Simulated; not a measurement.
**LaNi2B2C: what a change of hamiltonian.xc, scf.n_extra_bands does**

All numbers are calculated (PBE, no spin polarisation, no spin-orbit coupling; PAW set soft_2, 420 eV, k-mesh 12×12×12), not measured. These are the settings of the reference run.

Cell:

```
B C La Ni
1.0
    -1.89309    1.89309    4.92755
     1.89309   -1.89309    4.92755
     1.89309    1.89309   -4.92755
B C La Ni
2 1 1 2
Direct
  0.34843 0.34843 0.00000
  0.65157 0.65157 0.00000
  0.50000 0.50000 0.00000
  0.00000 0.00000 0.00000
  0.75000 0.25000 0.50000
  0.25000 0.75000 0.50000
```

The reference run of this cell is solved again as a single point with these keys changed:

| key | reference run | changed run |
| --- | --- | --- |
| hamiltonian.xc | pbe | revpbe |
| scf.n_extra_bands | not typed | 32 |

**Question.** Does this change matter?

**Answer.** 

```
            quantity  reference run  changed run
      pressure (GPa)            0.0          2.7
largest force (eV/Å)           0.00         0.04
gap on the mesh (eV)           0.00         0.00
```

The Hamiltonian isn't the same, so energies aren't compared. It took 7 iterations from the trained starting density.

Caveats: the reference run: a metal with Cr, Mn, Fe, Co or Ni was run without spin, and may be magnetic; a single point, atoms not relaxed again.

Time and hardware: of two timed runs behind this (inputs of 6 atoms), the shorter took 3.6 s of wall time and the longer 14 s, on 8 threads of Arm Neoverse V2. Of these: PBE cell relaxation, 14 s. Launch command: `dft run input.yaml --threads 8 --pin off --max-ram 14336MiB --backend cpu --events-out ev --progress --plain --runs-dir out`. The hosts were shared, so the times are rough. The program was a development build.
